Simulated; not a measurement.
# A vibration from a frozen displacement in MgSe

Level of theory: DFT PBEsol, scalar-relativistic, plane waves, PAW. Settings: plane waves to 420 eV, k-mesh 8×8×8 (Γ-centred), Gaussian smearing 0.05 eV. No spin polarisation. Energies are free energies at this smearing, counted from the undisturbed cell; pressure is positive in compression.

The undisturbed cell (as given, not relaxed at this level; it stands at 0.0 GPa):

```
Mg Se
1.0
     0.00000    2.72550    2.72550
     2.72550    0.00000    2.72550
     2.72550    2.72550    0.00000
Mg Se
1 1
Direct
  0.00000 0.00000 0.00000
  0.50000 0.50000 0.50000
```

Every Se atom is moved by x along the Cartesian unit vector (0.000, 0.000, -1.000); the cell and all other atoms stay fixed. The cell's volume is 40.49 Å³; the moved atoms weigh 78.971 u together and the others 24.305 u. Some rows repeat others by symmetry and weren't run.

```csv
x (Å),ΔE (meV/cell),total force on the moved atoms along the move (eV/Å),pressure (GPa)
-0.3000,138.72,1.1222,2.4251
-0.2625,100.92,0.8999,1.8166
-0.2250,70.81,0.7113,1.3040
-0.1875,47.22,0.5508,0.8808
-0.1500,29.21,0.4134,0.5417
-0.1125,15.99,0.2943,0.2823
-0.0750,6.97,0.1888,0.0994
-0.0375,1.72,0.0922,-0.0094
0.0000,0.00,0.0000,-0.0455
0.0375,1.72,-0.0922,-0.0094
0.0750,6.97,-0.1888,0.0994
0.1125,15.99,-0.2943,0.2823
0.1500,29.21,-0.4134,0.5417
0.1875,47.22,-0.5508,0.8808
0.2250,70.81,-0.7113,1.3040
0.2625,100.92,-0.8999,1.8166
0.3000,138.72,-1.1222,2.4251
```

Problem. What frequency belongs to this motion?

Solution. The force constant is k = −dF/dx = 2.459 eV/Å², from the parabola through x = -0.0375, 0 and 0.0375. In every cell the moved atoms swing against the rest, so the mass is μ = m₁m₂/(m₁ + m₂) = 18.585 u, and ν̃ = 521.5 cm⁻¹ × √(|k|/μ) = 190 cm⁻¹. To first order in x, and within 1 %, the force on every atom lies along the move and, within each of the two groups, in proportion to the atom's mass, so this is itself a mode at the zone centre of this cell, taken without macroscopic field (the transverse frequency in a polar insulator).

Problem. How far does the harmonic law reach?

Solution. At x = -0.300 Å, kx²/2 = 110.64 meV against the computed 138.72 meV (+25.4 %): the well stiffens in this direction at large amplitude.

Problem. The pressure changes with x². What does that say about the frequency under compression?

Solution. With E = k(V)x²/2, k ∝ V^(−2γ) and x scaling with the cell as V^(1/3), P − P0 = −∂E/∂V = (2γ − 2/3) ΔE/V. At x = 0.0750 Å, V(P − P0) = 40.49 × 0.14494 / 160.2 eV = 36.63 meV and ΔE = 6.97 meV, so γ = 1/3 + V(P − P0)/(2ΔE) = 2.96. This is the Grüneisen parameter of the motion under uniform scaling of the cell: shrinking the cell evenly by 1 % in volume raises the frequency by about 2.96 %.

Run times: 9 of the runs behind this (PBEsol single point; inputs of 2 atoms) took 1.2 to 2.7 s of wall time each (median 2.6 s), on one thread (processor not recorded). Launch command: `dft run input.yaml --threads 1 --pin off --max-ram 1228MiB --backend cpu --events-out ev --progress --plain --runs-dir out`. The program was a development build.
